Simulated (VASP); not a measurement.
# SnSb (Stistaite) (R-3m) in VASP: notebook

Aim: see how the results for SnSb (Stistaite) move with the level of theory and the settings. Levels: RPBE, vdW-DF-cx, PBE, vdW-DF2. Tasks: single point, atomic charges, relaxation of cell and atoms.

Everything below comes from runs of VASP 6.6.1. Logs are shortened: lines on timing, memory, paths and dates and some standing lists are left out, and cuts for length are marked.

### Step 1. The crystal as given

The structure is trigonal, space group R-3m (No. 166). Conventional cell: a = 4.307 Å, b = 4.307 Å, c = 10.721 Å, α = 90.00°, β = 90.00°, γ = 120.00°. Sb (site symmetry -3m) is surrounded by 6 Sn at 3.06 Å. Sn (site symmetry -3m) has 6 Sb at 3.06 Å as nearest neighbours.

### Step 2. Single point, RPBE

File run.py:

```python
from ase.calculators.vasp import Vasp
from ase.dft.bandgap import bandgap
from ase.io import read

atoms = read('SnSb.cif', primitive_cell=True, subtrans_included=False)
calc = Vasp(
    directory='calc',
    xc='rpbe',
    pp='PBE',
    setups='minimal',
    prec='Accurate',
    encut=500,
    ediff=1e-06,
    ismear=0,
    sigma=0.1,
    lreal=False,
    lasph=True,
    nelm=80,
    algo='Normal',
    isif=2,
    lwave=False,
    lcharg=False,
    kpts=[8, 8, 8],
    gamma=True,
)
atoms.calc = calc

print('energy (eV):', atoms.get_potential_energy())
print('free energy (eV):', atoms.get_potential_energy(force_consistent=True))
print('forces (eV/A):')
print(atoms.get_forces())
print('stress (eV/A^3, Voigt):', atoms.get_stress())
print('Fermi level (eV):', calc.get_fermi_level())
gap, top, bottom = bandgap(calc)
print('band gap (eV):', gap, 'from (spin, k, band)', top, 'to', bottom)
```

File SnSb.cif:

```cif
data_SnSb
_cell_length_a 4.30682936
_cell_length_b 4.30682936
_cell_length_c 10.72124218
_cell_angle_alpha 90.00000000
_cell_angle_beta 90.00000000
_cell_angle_gamma 120.00000000
_space_group_name_H-M_alt 'R-3m'
_space_group_name_Hall '-R 3 2"'
_space_group_IT_number 166
loop_
_space_group_symop_operation_xyz
'x,y,z'
'-x,-y,-z'
'-y,x-y,z'
'y,-x+y,-z'
'-x+y,-x,z'
'x-y,x,-z'
'y,x,-z'
'-y,-x,z'
'x-y,-y,-z'
'-x+y,y,z'
'-x,-x+y,-z'
'x,x-y,z'
'x+2/3,y+1/3,z+1/3'
'-x+2/3,-y+1/3,-z+1/3'
'-y+2/3,x-y+1/3,z+1/3'
'y+2/3,-x+y+1/3,-z+1/3'
'-x+y+2/3,-x+1/3,z+1/3'
'x-y+2/3,x+1/3,-z+1/3'
'y+2/3,x+1/3,-z+1/3'
'-y+2/3,-x+1/3,z+1/3'
'x-y+2/3,-y+1/3,-z+1/3'
'-x+y+2/3,y+1/3,z+1/3'
'-x+2/3,-x+y+1/3,-z+1/3'
'x+2/3,x-y+1/3,z+1/3'
'x+1/3,y+2/3,z+2/3'
'-x+1/3,-y+2/3,-z+2/3'
'-y+1/3,x-y+2/3,z+2/3'
'y+1/3,-x+y+2/3,-z+2/3'
'-x+y+1/3,-x+2/3,z+2/3'
'x-y+1/3,x+2/3,-z+2/3'
'y+1/3,x+2/3,-z+2/3'
'-y+1/3,-x+2/3,z+2/3'
'x-y+1/3,-y+2/3,-z+2/3'
'-x+y+1/3,y+2/3,z+2/3'
'-x+1/3,-x+y+2/3,-z+2/3'
'x+1/3,x-y+2/3,z+2/3'
loop_
_atom_site_label
_atom_site_type_symbol
_atom_site_symmetry_multiplicity
_atom_site_Wyckoff_symbol
_atom_site_fract_x
_atom_site_fract_y
_atom_site_fract_z
_atom_site_occupancy
Sb1 Sb 3 b 0.3333333333 0.6666666667 0.1666666667 1
Sn1 Sn 3 a 0.0000000000 0.0000000000 0.0000000000 1
```

Potentials or basis: VASP PAW PBE potentials, release 64 (Sb, Sn).

Run with:

```bash
python run.py
```

The log of the run:

```text
energy (eV): -7.19487917
free energy (eV): -7.19602203
forces (eV/A):
[[ 0. -0.  0.]
 [-0.  0. -0.]]
stress (eV/A^3, Voigt): [-0.02101231 -0.02101231 -0.01566558 -0.          0.         -0.        ]
Fermi level (eV): 6.09788431
band gap (eV): 0.0 from (spin, k, band) (None, None, None) to (None, None, None)
```

OUTCAR:

```text
ENCUT = 500.000000
   EDIFF = 1.00e-06
   GGA = RP
   PREC = Accurate
   ISIF = 2
   ISMEAR = 0
   NELM = 80
   LASPH = .TRUE.
   LREAL = .FALSE.

 ion  position               nearest neighbor table
   1  0.500  0.500  0.500-   2 3.06   2 3.06   2 3.06   2 3.06   2 3.06   2 3.06
   2  0.000  0.000  0.000-   1 3.06   1 3.06   1 3.06   1 3.06   1 3.06   1 3.06

  LATTYP: Found a trigonal (rhomboedric) cell.
 ALAT       =     4.3536877254
 COS(alpha) =     0.5107049936

  Lattice vectors:

 A1 = (   2.1534146800,   1.2432745452,   3.5737473933)
 A2 = (  -2.1534146800,   1.2432745452,   3.5737473933)
 A3 = (  -0.0000000000,  -2.4865490903,   3.5737473933)

Analysis of symmetry for initial positions (statically):
=====================================================================
 Subroutine PRICEL returns:
 Original cell was already a primitive cell.

 Routine SETGRP: Setting up the symmetry group for a
 trigonal (rhombohedral) supercell.

 Subroutine GETGRP returns: Found 12 space group operations
 (whereof 12 operations were pure point group operations)
 out of a pool of 12 trial point group operations.

The static configuration has the point symmetry D_3d.

Analysis of symmetry for dynamics (positions and initial velocities):
=====================================================================
 Subroutine PRICEL returns:
 Original cell was already a primitive cell.

 Routine SETGRP: Setting up the symmetry group for a
 trigonal (rhombohedral) supercell.

 Subroutine GETGRP returns: Found 12 space group operations
 (whereof 12 operations were pure point group operations)
 out of a pool of 12 trial point group operations.

The dynamic configuration has the point symmetry D_3d.

 Subroutine INISYM returns: Found 12 space group operations
 (whereof 12 operations are pure point group operations),
 and found     1 'primitive' translations

----------------------------------------------------------------------------------------

                                     Primitive cell

  volume of cell :      57.4077

  direct lattice vectors                    reciprocal lattice vectors
     2.153414680  1.243274545  3.573747393     0.232189371  0.134054596  0.093272774
    -2.153414680  1.243274545  3.573747393    -0.232189371  0.134054596  0.093272774
    -0.000000000 -2.486549090  3.573747393     0.000000000 -0.268109192  0.093272774

  length of vectors
     4.353687725  4.353687725  4.353687725     0.283870303  0.283870303  0.283870303

  position of ions in fractional coordinates (direct lattice)
     0.500000000  0.500000000  0.500000000
     0.000000000  0.000000000  0.000000000

  ion indices of the primitive-cell ions
   primitive index   ion index
                 1           1
                 2           2

----------------------------------------------------------------------------------------

 KPOINTS: KPOINTS created by Atomic Simulation Env

Automatic generation of k-mesh.
 Grid dimensions read from file:
 generate k-points for:    8    8    8

 Generating k-lattice:

  Cartesian coordinates                     Fractional coordinates (reciprocal lattice)
     0.029023671  0.016756824  0.011659097     0.125000000  0.000000000 -0.000000000
    -0.029023671  0.016756824  0.011659097    -0.000000000  0.125000000  0.000000000
     0.000000000 -0.033513649  0.011659097    -0.000000000 -0.000000000  0.125000000

  Length of vectors
     0.035483788  0.035483788  0.035483788

  Shift w.r.t. Gamma in fractional coordinates (k-lattice)
     0.000000000  0.000000000  0.000000000

 Subroutine IBZKPT returns following result:
 ===========================================

 Found     65 irreducible k-points:

 Following reciprocal coordinates:
            Coordinates               Weight
  0.000000  0.000000  0.000000      1.000000
  0.125000  0.000000  0.000000      6.000000
  0.250000  0.000000  0.000000      6.000000
  0.375000  0.000000  0.000000      6.000000
  0.500000  0.000000  0.000000      3.000000
  0.125000  0.125000  0.000000      6.000000
[... 42 lines left out ...]
  0.500000  0.250000  0.250000      6.000000
 -0.375000  0.250000  0.250000      6.000000
 [... further k-points ...]
   k-points           NKPTS =     65   k-points in BZ     NKDIM =     65   number of bands    NBANDS=      8
   number of dos      NEDOS =    301   number of ions     NIONS =      2
   total plane-waves  NPLWV =  32768
   dimension x,y,z NGX =    32 NGY =   32 NGZ =   32
   dimension x,y,z NGXF=    64 NGYF=   64 NGZF=   64
   ions per type =               1   1
   NGX,Y,Z   is equivalent  to a cutoff of  12.22, 12.22, 12.22 a.u.
   NGXF,Y,Z  is equivalent  to a cutoff of  24.44, 24.44, 24.44 a.u.
 SYSTEM =  unknown system
   PREC   = accura    normal or accurate (medium, high low for compatibility)
   ISTART =      0    job   : 0-new  1-cont  2-samecut
   ICHARG =      2    charge: 1-file 2-atom 10-const
   ISPIN  =      1    spin polarized calculation?
   LNONCOLLINEAR =      F non collinear calculations
   LSORBIT =      F    spin-orbit coupling
   LASPH  =      T    aspherical Exc in radial PAW
   ENCUT  =  500.0 eV  36.75 Ry    6.06 a.u.   7.94  7.94  7.94*2*pi/ulx,y,z
   NELM   =     80;   NELMIN=  2; NELMDL= -5     # of ELM steps
   EDIFF  = 0.1E-05   stopping-criterion for ELM
   LREAL  =      F    real-space projection
   EDIFFG = 0.1E-04   stopping-criterion for IOM
   NSW    =      0    number of steps for IOM
   IBRION =     -1    ionic relax: 0-MD 1-quasi-New 2-CG
   NFREE  =      0    steps in history (QN), initial steepest desc. (CG)
   ISIF   =      2    stress and relaxation
   ISYM   =      2    0-nonsym 1-usesym 2-fastsym
   POTIM  = 0.5000    time-step for ionic-motion
   TEBEG  =    0.0;   TEEND  =   0.0 temperature during run
   PSTRESS=    0.0 pullay stress
   NELECT =       9.0000    total number of electrons
   NUPDOWN=      -1.0000    fix difference up-down
   EMIN   =  10.00;   EMAX   =-10.00  energy-range for DOS
   EFERMI =   0.00;   METHOD = LEGACY
   ISMEAR =     0;   SIGMA  =   0.10  broadening in eV -4-tet -1-fermi 0-gaus
   EFERMI_NEDOS =   21; number of points for ismear=-14 and -15
   IALGO  =     38    algorithm
   IMIX   =      4    mixing-type and parameters
     AMIX     =   0.40;   BMIX     =  1.00
     AMIX_MAG =   1.60;   BMIX_MAG =  1.00
  volume/ion in A,a.u.               =      28.70       193.70
  Fermi-wavevector in a.u.,A,eV,Ry     =   0.882739  1.668135 10.602047  0.779228
  Thomas-Fermi vector in A             =   2.003411
   LORBIT       =      0    0 simple, 1 ext, 2 COOP (PROOUT), +10 PAW based schemes
   GGA     = RP    functional components
   LHFCALC =     F    Hartree Fock is set to
   AEXX    =    0.0000 exact exchange contribution
   IVDW    =     0    specifies the selected vdW correction
   LEPSILON=     F    determine dielectric tensor
   LRPA    =     F    only Hartree local field effects (RPA)
 non-spin polarized calculation
 Gauss-broadening in eV      SIGMA  =   0.10
  energy-cutoff  :      500.00
  volume of cell :       57.41
 maximum number of plane-waves:      1470
   NGX = 15   NGY = 15   NGZ = 15

 number of electron       9.0000000 magnetization

 Free energy of the ion-electron system (eV)
  ---------------------------------------------------
  ext. energy  EPLUGINS =         0.00000000
  ---------------------------------------------------
  free energy    TOTEN  =        -7.19602203 eV

  energy without entropy =       -7.19373631  energy(sigma->0) =       -7.19487917

 E-fermi :   6.0979     XC(G=0):  -9.7407

 val. band max:        6.0431532954   @ k =   0.5000   0.5000   0.5000
 cond. band min:       6.1765977742   @ k =  -0.2500   0.1250  -0.0000
 fundamental gap:      0.1334444788
 Fermi energy:         6.0978843065

 k-point     1 :       0.0000    0.0000    0.0000
  band No.  band energies     occupation
      1      -5.5622      2.00000
      2       3.8649      2.00000
      3       5.2432      2.00000
      4       5.4391      2.00000
      5       5.4391      2.00000
      6      10.7612      0.00000
      7      10.7612      0.00000
      8      10.8230      0.00000
[... 419 lines left out ...]
 k-point    40 :       0.5000    0.5000    0.1250
  band No.  band energies     occupation
      1      -3.1167      2.00000
      2       0.0684      2.00000
      3       1.5482      2.00000
      4       3.5362      2.00000
      5       3.7526      2.00000
      6       9.2521      0.00000
      7      12.0669      0.00000
      8      12.4296      0.00000

 [... further k-points ...]

------------------------ aborting loop because EDIFF is reached ----------------------------------------

  FORCE on cell =-STRESS in cart. coord.  units (eV):
  Direction    XX          YY          ZZ          XY          YZ          ZX
  --------------------------------------------------------------------------------------
  -------------------------------------------------------------------------------------
  Total        1.2062671      1.2062671      0.8993239      0.0000000     -0.0000000     -0.0000000
  in kB       33.6654361     33.6654361     25.0990275      0.0000000     -0.0000000     -0.0000000
  external PRESSURE =      30.8099666 kB  Pullay stress =       0.0000000 kB

 VOLUME and BASIS-vectors are now :
 -----------------------------------------------------------------------------
  energy-cutoff  :      500.00
  volume of cell :       57.41
      direct lattice vectors                 reciprocal lattice vectors
     2.153414680  1.243274545  3.573747393     0.232189371  0.134054596  0.093272774
    -2.153414680  1.243274545  3.573747393    -0.232189371  0.134054596  0.093272774
    -0.000000000 -2.486549090  3.573747393     0.000000000 -0.268109192  0.093272774

 POSITION                                       TOTAL-FORCE (eV/Angst)
 -----------------------------------------------------------------------------------
     -0.00000      0.00000      5.36062         0.000000     -0.000000      0.000000
      0.00000      0.00000      0.00000        -0.000000      0.000000     -0.000000
 -----------------------------------------------------------------------------------
    total drift:                                0.000000     -0.000000     -0.000000

  FREE ENERGIE OF THE ION-ELECTRON SYSTEM (eV)
  ---------------------------------------------------
  free  energy   TOTEN  =        -7.1960220327 eV

  energy  without entropy=       -7.1937363139  energy(sigma->0) =       -7.19487917
```

INCAR:

```text
ENCUT = 500.000000
SIGMA = 0.100000
EDIFF = 1.00e-06
ALGO = Normal
GGA = RP
PREC = Accurate
ISIF = 2
ISMEAR = 0
NELM = 80
LASPH = .TRUE.
LCHARG = .FALSE.
LWAVE = .FALSE.
LREAL = .FALSE.
```

Run time: 22 s. Hardware: 1 thread of Intel Xeon Platinum 8559C (Emerald Rapids), shared host; peak memory 0.19 GiB.

Results:

| Quantity | Value |
| --- | --- |
| Free energy | -7.1960 eV |
| Pressure | 3.1 GPa |
| Band gap on the k mesh | none (metal or under the smearing width) |

Stress tensor (GPa, compression positive):
```
3.37 0.00 0.00
0.00 3.37 0.00
0.00 0.00 2.51
```

Levels at points of the mesh, in eV from the Fermi level:
| k point | band 2 | band 3 | band 4 | band 5 | band 6 | band 7 | band 8 |
| --- | --- | --- | --- | --- | --- | --- | --- |
| (0.00, 0.00, 0.00) | -2.23 | -0.85 | -0.66 | -0.66 | 4.66 | 4.66 | 4.73 |
| (0.50, 0.00, 0.00) | -7.96 | -0.19 | -0.12 | 0.92 | 1.01 | 1.35 | 1.68 |
| (0.50, 0.50, 0.00) | -5.41 | -5.09 | -2.90 | -2.77 | 2.61 | 6.93 | 6.98 |
| (0.50, 0.50, 0.50) | -8.03 | -0.05 | -0.05 | 1.08 | 1.08 | 1.49 | 1.84 |

Caveat: the PAW data sets were made with another functional, which shifts forces and pressure a little.

[end of part 1 of 2]
